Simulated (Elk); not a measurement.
# CuNi (R-3m): Fourier components of the computed spin density

```
CELL_PARAMETERS angstrom
1.23899 0.71533 4.07152
-1.23899 0.71533 4.07152
0.00000 -1.43066 4.07152
ATOMIC_POSITIONS crystal
Cu 0.00000 0.00000 0.00000
Ni 0.50000 0.50000 0.50000
```

The geometry is a structure from the Materials Project, held fixed and not relaxed.

Settings: PBE, 13×13×13 k mesh, Fermi–Dirac smearing of 0.05 eV. Elk is version 11.2.3 with local patches, all-electron APW+lo. Site moments are integrated in spheres about the atoms. Seed fields start moments on Ni2↑.

Site moments (μB): Cu1 -0.01, Ni2 0.26. Cell moment 0.24 μB.

F_M is the Fourier component of the spin density over the cell (no orbital part, no thermal factor), F_c that of the electron density; indices refer to the reciprocal vectors of the cell shown.

| h k l | equivalent reflections | sin θ/λ (1/Å) | size of F_M (μB/cell) | size of F_c (e/cell) |
| --- | --- | --- | --- | --- |
| 0 0 0 | 1 | 0.000 | 0.240 | 57.00 |
| -1 -1 -1 | 2 | 0.123 | 0.247 | 1.00 |
| 0 0 1 | 6 | 0.237 | 0.183 | 1.03 |
| -2 -2 -2 | 2 | 0.246 | 0.210 | 41.95 |
| -1 0 -1 | 6 | 0.247 | 0.181 | 41.87 |
| 1 2 1 | 6 | 0.285 | 0.166 | 39.21 |
| 2 2 1 | 6 | 0.310 | 0.154 | 1.01 |
| 3 3 3 | 2 | 0.368 | 0.159 | 1.00 |
| -3 -2 -2 | 6 | 0.369 | 0.132 | 0.96 |
| 3 3 2 | 6 | 0.402 | 0.119 | 31.85 |
| -1 0 1 | 6 | 0.404 | 0.084 | 31.78 |
| -1 0 -2 | 12 | 0.422 | 0.078 | 0.87 |
| -1 1 1 | 6 | 0.468 | 0.056 | 0.81 |
| 3 4 3 | 6 | 0.471 | 0.096 | 28.09 |
| 2 1 3 | 12 | 0.472 | 0.067 | 28.05 |
| 0 2 0 | 6 | 0.473 | 0.056 | 28.02 |
| 4 4 4 | 2 | 0.491 | 0.109 | 27.07 |
| -2 -2 0 | 6 | 0.494 | 0.053 | 26.99 |
| 4 4 3 | 6 | 0.507 | 0.091 | 0.81 |
| -1 -1 -3 | 6 | 0.509 | 0.048 | 0.75 |
| -3 -4 -2 | 12 | 0.546 | 0.053 | 0.72 |
| -3 -1 -3 | 6 | 0.547 | 0.043 | 0.71 |
| -2 -2 -4 | 6 | 0.570 | 0.039 | 23.68 |
| 5 4 4 | 6 | 0.581 | 0.074 | 0.71 |
| 5 5 5 | 2 | 0.614 | 0.082 | 0.68 |
| -1 2 0 | 12 | 0.618 | 0.018 | 0.61 |
| -5 -5 -4 | 6 | 0.619 | 0.063 | 21.79 |
| -2 -4 -4 | 6 | 0.620 | 0.035 | 21.76 |
| -1 2 1 | 12 | 0.622 | 0.019 | 21.72 |
| -5 -4 -3 | 12 | 0.636 | 0.040 | 21.25 |
| -1 -3 0 | 12 | 0.638 | 0.016 | 21.20 |
| -5 -3 -3 | 6 | 0.648 | 0.031 | 0.57 |
| 2 0 3 | 12 | 0.650 | 0.015 | 0.57 |
| -2 -4 -1 | 12 | 0.680 | 0.012 | 0.52 |
| -5 -6 -5 | 6 | 0.695 | 0.051 | 19.43 |
| -1 -3 -4 | 12 | 0.698 | 0.013 | 19.39 |

Elk makes no search for lower states. The magnetic state is the one that this cell and start allow. It needn't be the compound's measured order, which may need a larger cell or be absent.

The Elk run behind this (2 atoms in its input) took 3.6 min of wall time on 2 threads of Arm Neoverse V1. The command was `OMP_NUM_THREADS=2 elk`. The host was shared with other jobs, which can slow a run.
